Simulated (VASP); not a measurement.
LaAs2Pd2:

```
La Pd As
1.0
    -2.16510    2.16510    5.22146
     2.16510   -2.16510    5.22146
     2.16510    2.16510   -5.22146
La Pd As
1 2 2
Direct
  0.00000 0.00000 0.00000
  0.75000 0.25000 0.50000
  0.25000 0.75000 0.50000
  0.62042 0.62042 0.00000
  0.37958 0.37958 0.00000
```

The cell comes from a database or a generator and needn't be the stable form of this composition.

| Item | Value |
| --- | --- |
| Program | VASP 6.6.1 |
| Task | single point |
| Functional | PBE |
| Potentials or basis | VASP PAW PBE potentials, release 64 (La, Pd, As) |
| Cutoff | 520 eV |
| k mesh | 9 × 9 × 9 |
| Occupations | fermi-dirac, width 0.05 eV |
| Spin | no spin polarisation |

On this cell: pressure 1.7 GPa; largest force 0.032 eV/Å; band gap on the k mesh none (metal or under the smearing width).

The same run follows on a disturbed copy (atoms moved at random, drawn with an rms of 0.05 Å):

```
CELL_PARAMETERS angstrom
-2.16510 2.16510 5.22146
2.16510 -2.16510 5.22146
2.16510 2.16510 -5.22146
ATOMIC_POSITIONS crystal
La 0.00101 0.00018 0.00791
Pd 0.74482 0.24843 0.49677
Pd 0.24562 0.74107 0.49007
As 0.61378 0.61861 0.98511
As 0.39793 0.39143 0.02321
```

Task: What changes?

Result: The energy (extrapolated to zero smearing) moves by +9.0 meV/atom; pressure 2.0 GPa; largest force 0.536 eV/Å; band gap on the k mesh none (metal or under the smearing width).

Forces in eV/Å, atoms in the order of the input:
```
La  -0.041 -0.034  0.150
Pd  -0.177  0.370  0.060
Pd   0.313 -0.223  0.087
As   0.221  0.291 -0.142
As  -0.317 -0.404 -0.155
```

Stress tensor (GPa, compression positive):
```
 1.81 -0.01 -0.59
-0.01  1.89 -0.77
-0.59 -0.77  2.38
```

Run times: of two timed runs behind this (PBE single point; inputs of 5 atoms), the shorter needed 4.5 min of wall time and the longer 22 min, on one MPI rank of Intel Xeon Platinum 8488C (Sapphire Rapids). Launch command: `mpirun -np 1 vasp_std > vasp.out`. The hosts were shared with other jobs, which can slow a run.
